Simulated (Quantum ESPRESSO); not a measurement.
The system is TaS2.

```
CELL_PARAMETERS angstrom
3.31400 0.00000 0.00000
-1.65700 2.87001 0.00000
0.00000 0.00000 12.09700
ATOMIC_POSITIONS crystal
Ta 0.00000 0.00000 0.25000
Ta 0.00000 0.00000 0.75000
S 0.33333 0.66667 0.12120
S 0.66667 0.33333 0.62120
S 0.33333 0.66667 0.37880
S 0.66667 0.33333 0.87880
```

Base run:

```yaml
Program: Quantum ESPRESSO 7.5
Functional: LDA
Potentials_or_basis: PseudoDojo 0.4.1 SR LDA standard
Cutoff: 789 eV
Density_cutoff: 3157 eV
k_mesh: 7 × 7 × 2
Occupations: gaussian, width 0.05 eV
Spin: collinear spin, antiferromagnetic start
Starting_moments: "[1.0, -1.0, 0.0, 0.0, 0.0, 0.0] μB"
Hubbard_terms: Ta d U = 4 eV
```

Its results: band gap on the k mesh none (metal or under the smearing width); pressure -6.1 GPa; net moment 0.00 μB per cell; site moments Ta +0.43, -0.43; S -0.00, +0.00 μB; largest force 0.546 eV/Å.

**Question.** The run is repeated on the same cell with these changes: hubbard terms from Ta d U = 4 eV to Ta d U = 8 eV. What comes out?

**Answer.** Band gap on the k mesh 0.52 eV, indirect (least direct gap 2.05 eV); pressure -5.6 GPa; net moment 0.00 μB per cell; site moments Ta +0.65, -0.65; S -0.09, +0.09 μB; largest force 0.536 eV/Å.

Caveats: spin-orbit coupling is left out, which moves the levels of the heavy elements (some runs); an odd mesh through Γ misses points on the zone boundary, where band edges often lie (some runs).

Run times: of two timed runs behind this (LDA+U single point; inputs of 6 atoms), the shorter took 77 s of wall time and the longer 1.8 min, on 2 MPI ranks of Arm Neoverse V1. Launch command: `OMP_NUM_THREADS=1 mpirun -n 2 pw.x -nk 2 -in pw.in > pw.out`. The hosts were shared with other jobs, which can slow a run.
